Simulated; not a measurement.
# Strain response of CaCuGe

All numbers below come from DFT PBE, scalar-relativistic, plane waves, PAW. Run with 420 eV cutoff, 12×12×12 k-mesh, Gaussian smearing of 0.10 eV, no spin polarisation.

The relaxed crystal:

```xyz
3
Lattice="4.3134 0.0000 0.0000 -2.1567 3.7355 0.0000 0.0000 0.0000 3.7691" Properties=species:S:1:pos:R:3 pbc="T T T"
Ca    2.1567    1.2452    0.0000
Cu    0.0000    0.0000    1.8846
Ge    0.0000    2.4904    1.8846
```

Deformation: all cell vectors scaled alike, the atoms relaxed, all within the symmetry that the strain leaves. Energies are extrapolated to zero smearing. Stress is positive in compression, on the Cartesian axes of the cell above.

| strain (%) | ΔE (meV/atom) | a (Å) | b (Å) | c (Å) | σxx (GPa) | σyy (GPa) | σzz (GPa) |
| --- | --- | --- | --- | --- | --- | --- | --- |
| -6.0 | 159.7 | 4.055 | 4.055 | 3.543 | 20.43 | 20.43 | 12.09 |
| -4.0 | ? | 4.141 | 4.141 | 3.618 | ? | ? | ? |
| -2.0 | 15.4 | 4.227 | 4.227 | 3.694 | 5.03 | 5.03 | 3.05 |
| +0.0 | 0.0 | 4.313 | 4.313 | 3.769 | 0.00 | 0.00 | 0.03 |
| +2.0 | 13.2 | 4.400 | 4.400 | 3.845 | -3.75 | -3.75 | -2.27 |
| +4.0 | 49.6 | 4.486 | 4.486 | 3.920 | -6.49 | -6.49 | -3.99 |
| +6.0 | ? | 4.572 | 4.572 | 3.995 | ? | ? | ? |

(1) Fill in the row at -4.0 %.

(2) Fill in the row at +6.0 %.

Answers

(1) ΔE 66.0 meV/atom; σxx 11.69 GPa; σyy 11.69 GPa; σzz 6.99 GPa.

(2) ΔE 104.6 meV/atom; σxx -8.45 GPa; σyy -8.45 GPa; σzz -5.26 GPa.

Cost: 7 of the runs behind this (PBE single point; inputs of 3 atoms) took 20 to 30 s of wall time each (median 25 s), on one thread (processor not recorded). Launch command: `dft run input.yaml --threads 1 --pin off --max-ram 1331MiB --backend cpu --events-out ev --progress --plain --runs-dir out`. The program was a development build.
